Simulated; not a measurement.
**CO2: the effect of target pressure**

Crystal: CO2.

```
CELL_PARAMETERS angstrom
-1.97473 1.97473 3.01406
1.97473 -1.97473 3.01406
1.97473 1.97473 -3.01406
ATOMIC_POSITIONS crystal
O 0.87500 0.95980 0.58480
O 0.37500 0.29020 0.41520
O 0.04020 0.62500 0.91520
O 0.70980 0.12500 0.08480
C 0.00000 0.00000 0.00000
C 0.75000 0.25000 0.50000
```

The cell comes from a database or a generator and needn't be the stable form of this composition.

Alike in all runs:

| Item | Value |
| --- | --- |
| Program | unnamed code |
| Task | relaxation of cell and atoms |
| Functional | PBEsol |
| Potentials or basis | built-in PAW |
| Cutoff | 420 eV (not typed: the program's choice for these potentials) |
| k mesh | 9 × 9 × 9 |
| Occupations | fermi-dirac, width 0.05 eV |
| Spin | no spin polarisation |

Each run relaxes the cell or the atoms first.

```csv
target pressure,relaxed volume (Å³/atom),gap on the mesh (eV)
0 GPa,7.59,7.67
2 GPa,?,?
5 GPa,7.35,7.69
10 GPa,7.14,7.69
20 GPa,6.78,7.64
30 GPa,6.49,7.51
```

Task: What does the run with target pressure 2 GPa give?

Result: Relaxed volume 7.49 Å³/atom; gap on the mesh 7.68 eV.

Worked out: In Murnaghan's law V^(-B') rises as a straight line in P. The other rows fit best with B' = 3.2, V0 = 7.59 Å³/atom and B0 = 147 GPa, which gives 7.49 Å³/atom at 2 GPa, against the run's 7.49. A parabola through the other rows of the gap on the mesh, of slope 0.00445 eV per GPa there, gives 7.68 eV, against the run's 7.68.

Caveats: odd divisions of the mesh miss points on the zone boundary, where band edges often lie, so the gap on the mesh can be too wide; the plane-wave basis is chosen anew once the cell has moved, so the energies of steps on either side of that aren't comparable; the PAW data sets come from PBE, with cores solved anew for the run's functional, which leaves a small shift of forces and pressure; the volume moved by over 15 % (some runs).

A k mesh can miss the band edges.

Timing: 6 timed runs behind this (PBEsol cell relaxation; inputs of 6 atoms) took 29 to 47 s of wall time each (median 31 s), on 2 threads of AMD EPYC 7R43 (Zen 3). Launch command: `dft run input.yaml --threads 2 --pin off --max-ram 5632MiB --backend cpu --events-out ev --progress --plain --runs-dir out`. The hosts were shared with other jobs. The program was a development build.
